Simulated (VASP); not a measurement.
# Find the fault: BN, gap renormalisation by electron-phonon coupling

BN, F-43m (no. 216), 2 atoms in the cell. PBE, electron-phonon self-energy by perturbation theory (Fan-Migdal and Debye-Waller); PAW potentials N, B (PBE set).

The run ends normally, but its results are wrong: change of the fundamental gap at 300 K -286.8 in place of -357.6 meV; zero-point change of the fundamental gap -281.9 in place of -347 meV.

The input:

INCAR.step1:
```
SYSTEM = BN
PREC     = Accurate       ! precision mode
ENCUT    = 520            ! plane-wave cutoff, eV
EDIFF    = 1E-8           ! SCF threshold, eV
LREAL    = .False.        ! projectors in reciprocal space
LASPH    = .True.         ! aspherical terms in the spheres
LWAVE    = .False.        ! write WAVECAR
LCHARG   = .False.        ! write CHGCAR
ALGO     = Normal         ! electronic algorithm
NELM     = 100            ! most SCF steps
ISMEAR   = 0              ! smearing method
SIGMA    = 0.01           ! smearing width, eV
EFERMI   = MIDGAP       
GGA      = PE             ! functional
IBRION   = 2              ! ionic algorithm
ISIF     = 3              ! what is computed and relaxed
NSW      = 60             ! ionic steps
EDIFFG   = -0.001         ! ionic threshold
```

INCAR.step2, as INCAR.step1 but for:
```
- IBRION = 2
- ISIF = 3
- NSW = 60
- EDIFFG = -0.001
+ LEPSILON = .True.
```

INCAR.step3:
```
SYSTEM = BN
PREC     = Accurate       ! precision mode
ENCUT    = 520            ! plane-wave cutoff, eV
EDIFF    = 1E-7           ! SCF threshold, eV
LREAL    = .False.        ! projectors in reciprocal space
LASPH    = .True.         ! aspherical terms in the spheres
LWAVE    = .False.        ! write WAVECAR
LCHARG   = .False.        ! write CHGCAR
ALGO     = Normal         ! electronic algorithm
NELM     = 100            ! most SCF steps
ISMEAR   = 0              ! smearing method
SIGMA    = 0.01           ! smearing width, eV
EFERMI   = MIDGAP       
GGA      = PE             ! functional
IBRION   = 6              ! ionic algorithm
NFREE    = 2            
POTIM    = 0.015          ! step
NSW      = 1              ! ionic steps
ELPH_POT_GENERATE= .True.       
ELPH_POT_LATTICE= 0.0000000000 1.8127103825 1.8127103825 1.8127103825 0.0000000000 1.8127103825 1.8127103825 1.8127103825 0.0000000000
PHON_DIELECTRIC= 4.61440 0.00000 0.00000 0.00000 4.61440 0.00000 0.00000 0.00000 4.61440
PHON_BORN_CHARGES= -1.91136 0.00000 0.00000 0.00000 -1.91136 0.00000 0.00000 0.00000 -1.91136 1.91136 0.00000 0.00000 0.00000 1.91136 0.00000 0.00000 0.00000 1.91136
KPAR     = 2             
```

INCAR.step4:
```
SYSTEM = BN
PREC     = Accurate       ! precision mode
ENCUT    = 520            ! plane-wave cutoff, eV
EDIFF    = 1E-8           ! SCF threshold, eV
LREAL    = .False.        ! projectors in reciprocal space
LASPH    = .True.         ! aspherical terms in the spheres
LWAVE    = .False.        ! write WAVECAR
LCHARG   = .False.        ! write CHGCAR
ALGO     = Normal         ! electronic algorithm
NELM     = 100            ! most SCF steps
ISMEAR   = 0              ! smearing method
SIGMA    = 0.01           ! smearing width, eV
EFERMI   = MIDGAP       
GGA      = PE             ! functional
ELPH_MODE= RENORM       
ELPH_IGNORE_IMAG_PHONONS= .True.       
ELPH_SELFEN_TEMPS= 0 100 200 300 400 500 600
ELPH_SELFEN_DELTA= 0.01         
KPAR     = 8            
ELPH_NBANDS= 6            
KPOINTS_OPT_MODE= 2            
ENCUTLR  = 50            
```

KPOINTS.step1:
```
k-points
0
Gamma
  14 14 14
```

KPOINTS.step2:
```
k-points
0
Gamma
  16 16 16
```

KPOINTS.step3:
```
Automatic mesh
0
Gamma
  2 2 2
  0 0 0
```

KPOINTS.step4:
```
Automatic mesh
0
Gamma
  9 9 9
  0 0 0
```

KPOINTS_ELPH:
```
Automatic mesh
0
Gamma
  7 7 7
  0 0 0
```

POSCAR.step1:
```
BN
1.0
    0.0000000000      1.8130010000      1.8130010000
    1.8130010000      0.0000000000      1.8130010000
    1.8130010000      1.8130010000      0.0000000000
N B
1 1
Direct
    0.2500000000      0.2500000000      0.2500000000
    0.0000000000      0.0000000000      0.0000000000
```

POSCAR.step2:
```
N  B
 1.0000000000000000
    -0.0000000000000000    1.8127103825017314    1.8127103825017314
     1.8127103825017314    0.0000000000000000    1.8127103825017314
     1.8127103825017314    1.8127103825017314    0.0000000000000000
 N   B
   1   1
Direct
  0.2500000000000000  0.2500000000000000  0.2500000000000000
  0.0000000000000000  0.0000000000000000 -0.0000000000000000
```

POSCAR.step3:
```
N  B
 1.0000000000000000
     0.0000000000000000    5.4381311475051941    5.4381311475051941
     5.4381311475051941    0.0000000000000000    5.4381311475051941
     5.4381311475051941    5.4381311475051941    0.0000000000000000
 N   B
  27  27
Direct
  0.0833333333333333  0.0833333333333333  0.0833333333333333
  0.0833333333333333  0.0833333333333333  0.4166666666666667
  0.0833333333333333  0.0833333333333333  0.7499999999999999
  0.0833333333333333  0.4166666666666667  0.0833333333333333
  0.0833333333333334  0.4166666666666666  0.4166666666666666
  0.0833333333333333  0.4166666666666667  0.7499999999999999
  0.0833333333333334  0.7499999999999999  0.0833333333333333
  0.0833333333333331  0.7499999999999999  0.4166666666666669
  0.0833333333333333  0.7499999999999999  0.7499999999999999
  0.4166666666666667  0.0833333333333333  0.0833333333333333
  0.4166666666666666  0.0833333333333334  0.4166666666666666
  0.4166666666666667  0.0833333333333333  0.7499999999999999
  0.4166666666666666  0.4166666666666666  0.0833333333333334
  0.4166666666666666  0.4166666666666666  0.4166666666666666
  0.4166666666666667  0.4166666666666667  0.7499999999999999
  0.4166666666666667  0.7499999999999999  0.0833333333333333
  0.4166666666666665  0.7499999999999999  0.4166666666666668
  0.4166666666666667  0.7499999999999999  0.7499999999999999
  0.7499999999999999  0.0833333333333334  0.0833333333333333
  0.7499999999999999  0.0833333333333331  0.4166666666666669
  0.7499999999999999  0.0833333333333333  0.7499999999999999
  0.7499999999999999  0.4166666666666667  0.0833333333333333
  0.7499999999999999  0.4166666666666665  0.4166666666666668
  0.7499999999999999  0.4166666666666667  0.7499999999999999
  0.7499999999999999  0.7499999999999999  0.0833333333333333
  0.7499999999999999  0.7499999999999999  0.4166666666666667
  0.7499999999999999  0.7499999999999999  0.7499999999999999
  0.0000000000000000  0.0000000000000000 -0.0000000000000000
  0.0000000000000000  0.0000000000000000  0.3333333333333333
  0.0000000000000000  0.0000000000000000  0.6666666666666666
  0.0000000000000000  0.3333333333333333 -0.0000000000000000
 -0.0000000000000001  0.3333333333333331  0.3333333333333334
 -0.0000000000000002  0.3333333333333331  0.6666666666666669
  0.0000000000000000  0.6666666666666666 -0.0000000000000000
 -0.0000000000000001  0.6666666666666667  0.3333333333333334
 -0.0000000000000002  0.6666666666666663  0.6666666666666667
  0.3333333333333333  0.0000000000000000 -0.0000000000000000
  0.3333333333333331 -0.0000000000000001  0.3333333333333334
  0.3333333333333331 -0.0000000000000002  0.6666666666666669
  0.3333333333333333  0.3333333333333333 -0.0000000000000000
  0.3333333333333333  0.3333333333333333  0.3333333333333333
  0.3333333333333332  0.3333333333333332  0.6666666666666667
  0.3333333333333333  0.6666666666666666 -0.0000000000000000
  0.3333333333333332  0.6666666666666667  0.3333333333333333
  0.3333333333333334  0.6666666666666666  0.6666666666666666
  0.6666666666666666  0.0000000000000000 -0.0000000000000000
  0.6666666666666667 -0.0000000000000001  0.3333333333333334
  0.6666666666666663 -0.0000000000000002  0.6666666666666667
  0.6666666666666666  0.3333333333333333 -0.0000000000000000
  0.6666666666666667  0.3333333333333332  0.3333333333333333
  0.6666666666666666  0.3333333333333334  0.6666666666666666
  0.6666666666666666  0.6666666666666666 -0.0000000000000000
  0.6666666666666666  0.6666666666666666  0.3333333333333334
  0.6666666666666666  0.6666666666666666  0.6666666666666666
```

Commands (each step's output is kept before the next begins):
```
cat potpaw_PBE.64/N/POTCAR potpaw_PBE.64/B/POTCAR > POTCAR
cp INCAR.step1 INCAR
cp KPOINTS.step1 KPOINTS
cp POSCAR.step1 POSCAR
mpirun -np 8 vasp_std > vasp.out
cp CONTCAR POSCAR
cp INCAR.step2 INCAR
cp KPOINTS.step2 KPOINTS
cp POSCAR.step2 POSCAR
mpirun -np 8 vasp_std > vasp.out
cp INCAR.step3 INCAR
cp KPOINTS.step3 KPOINTS
cp POSCAR.step3 POSCAR
mpirun -np 8 vasp_std > vasp.out
cp CONTCAR_ELPH POSCAR
cp INCAR.step4 INCAR
cp KPOINTS.step4 KPOINTS
mpirun -np 8 vasp_std > vasp.out
```

## Answer

Cause: sum over filled bands and a few empty ones.

Changes that mend it:
```
(step 4)
- ELPH_NBANDS = 6
+ ELPH_NBANDS = -2
```

The working inputs serve as the yardstick here. Their own meshes and cutoffs needn't be converged.

Timing: 3 timed runs behind this (inputs of 2 atoms) took 10 min to 7.8 h of wall time each, on 8 MPI ranks of AMD EPYC 9R45 (Zen 5). The hosts were shared with other jobs, which can slow a run.
